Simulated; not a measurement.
**HgPd: strain and displacement**

```
CELL_PARAMETERS angstrom
3.02995 0.00000 0.00000
0.00000 3.02995 0.00000
0.00000 0.00000 3.69200
ATOMIC_POSITIONS crystal
Hg 0.00000 0.00000 0.00000
Pd 0.50000 0.50000 0.50000
```

Atom numbers follow the list: Hg1, Pd2.

The cell comes from COD entry 1537801, which wasn't checked; take it as a given geometry.

Spin polarisation is left out, and whether a magnetic state lies lower isn't shown here.

Spin–orbit coupling is left out, though it moves levels of the heavy atoms by tenths of an eV or more.

Level of theory: DFT, PBE, all-electron LAPW, scalar-relativistic.

Sampling and basis: a Γ-centred 11×11×9 k mesh, Fermi–Dirac smearing of 0.05 eV, basis error target 0.5 meV/atom, no spin polarisation.

The unchanged cell is at 8.23 GPa, so energy changes include a term −P ΔV where the volume moves.

In a metal, stresses and small energies carry noise from the k mesh.

x, y and z are the Cartesian axes of the cell as listed; fractional coordinates follow a strain, and an engineering shear is twice the off-diagonal strain component.

With this change (x and y strained by +1 %, z held), what becomes of the energy and stress?

Energy change -14 meV/atom; stress change (xx, yy, zz, yz, xz, xy) -3.14, -3.14, -2.86, 0.00, 0.00, 0.00 GPa, compression positive.

With atom 2 (Pd) moved by (0.0000, 0.0000, 0.0500) Å: energy change +5 meV/atom; stress change (xx, yy, zz, yz, xz, xy) 0.24, 0.24, 0.14, 0.00, 0.00, 0.00 GPa, compression positive; change of the force on Pd2 (0.000, 0.000, -0.392) eV/Å.

What force constant does this one finite step give for Pd2 along its displacement (all its periodic images move with it)?

k = −ΔF·u/|u|² = 7.85 eV/Å², so the force pulls the atom back.

Cost: 3 timed runs behind this (inputs of 2 atoms) took 59 to 94 s of wall time each, on one thread of Intel Xeon Platinum 8259CL (Skylake/Cascade Lake), where recorded. Launch command: `dft run input.yaml --threads 1 --pin off --max-ram 2048MiB --backend cpu --events-out ev --progress --plain --runs-dir out`. Some hosts were shared, so the times are rough. The program was a development build.
